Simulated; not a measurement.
## Charge transition levels of the Ga interstitial in GaN, term by term

Method: DFT PBE, scalar-relativistic, plane waves, PAW. (420 eV cutoff, 2×2×2 k-mesh, shifted by half a step, Gaussian smearing of 0.01 eV, collinear spin in charge 0, +2 alone)

Host crystal, relaxed:

```
Ga N
1.0
     3.21837    0.00000    0.00000
    -1.60919    2.78719    0.00000
     0.00000    0.00000    5.24317
Ga N
2 2
Direct
  0.66667 0.33333 0.49913
  0.33333 0.66667 0.99913
  0.66667 0.33333 0.87587
  0.33333 0.66667 0.37587
```

The Ga interstitial was set at (0.000, 0.000, 0.167) of the host cell, in a supercell of 48 sites (564 Å³), relaxed at fixed cell in each charge q. The host's Kohn–Sham gap is 1.71 eV and its static dielectric constant 10.9 (mean). For each charge: the supercell's free energy over the neutral one with q electrons exchanged at the valence band top, F(q) − F(0) + qE_v; the image-charge term; and the term that aligns the potential far from the defect with the host's.

| q | F(q) − F(0) + qE_v (eV) | image charge (eV) | alignment (eV) |
| --- | --- | --- | --- |
| +3 | -8.565 | 2.046 | 0.941 |
| +2 | -6.000 | 0.909 | 0.699 |
| +1 | -3.541 | 0.227 | 0.380 |
| 0 | 0.000 | 0.000 | 0.000 |

Problem. Add the terms and find the levels between neighbouring charges, ε(q/q′) = [A(q′) − A(q)]/(q − q′), with and without the two corrections.

Solution. A(q): -5.577 eV for +3, -4.392 eV for +2, -2.934 eV for +1, 0.000 eV for 0.
```tsv
level	corrected (eV over E_v)	uncorrected (eV)
(+3/+2)	1.19	2.56
(+2/+1)	1.46	2.46
(+1/0)	2.93	3.54
```

As a check, a point charge in a simple cubic cell of this volume has q²αe²/(2εL) = 0.227 q² eV (e² = 14.40 eV Å, α = 2.837, L = 8.26 Å); the shape of the real cell and the anisotropy of ε can change it somewhat. The term grows as q², so it pushes donor levels down and acceptor levels up.

Problem. Which of these charges is lowest with the Fermi level at the valence band top, at mid-gap and at the conduction band bottom?

Solution. The line A(q) + qE_F that lies lowest gives the charge: +3 at E_F = 0.00 eV, +3 at E_F = 0.86 eV, +1 at E_F = 1.71 eV. (+1/0) falls outside this Kohn–Sham gap, so the change of charge isn't reached within it; the real gap is usually wider and may hold a localised level, while a level that comes from a carrier in the host's bands only marks the band edge and moves with it. In charge 0 the cell has partly filled levels, from a carrier spread over the host's bands, a defect level that the small cell broadens into a band, or a degenerate defect level that the symmetric start can't split, so the levels beside it are doubtful. In charge 0 the extra carrier may sit in the host's bands, sampled away from their edge; a term of -1.22 eV would put the level beside it at that edge (it also undoes corrections that don't apply to a spread carrier) and isn't included above. Charges beyond those computed could lie lower near the band edges.

Problem. The neutral defect forms at 8.43 eV with atoms taken from and returned to the elements. What are the formation energies at those three Fermi levels, and what share of sites would hold the defect at 1200 K with E_F at mid-gap, if the host still stood at that temperature?

Solution. E_f = E_f(0) + A(q) + qE_F = 2.86, 5.42, 7.21 eV. In the dilute limit the share is exp(−E_f/k_BT) = exp(−5.423/0.1034) = 1.7×10⁻²³, leaving out degeneracy and vibrational entropy. This is the Ga-rich limit; a poorer supply of Ga, or a competing compound of it, raises E_f. The small cell and the narrow Kohn–Sham gap leave errors of tenths of an eV or more, which change the share by orders of magnitude.

Timing: 7 of the runs behind this (inputs of 2 to 49 atoms) took 4 s to 3.6 min of wall time each (median 42 s), on 1 to 4 threads of Arm Neoverse V1 (where recorded). For example: PBE single point (48 atoms), 13 s on 4 threads; PBE relaxation (4 runs, 49 atoms), 42 s to 3.6 min each on 4 threads. Launch command of the longest: `dft run input.yaml --threads 4 --pin off --max-ram 6144MiB --backend cpu --events-out ev --progress --plain --runs-dir out`. The times give a sense of scale, and aren't a controlled comparison. Some machines were shared, so the times are rough. The program was a development build.
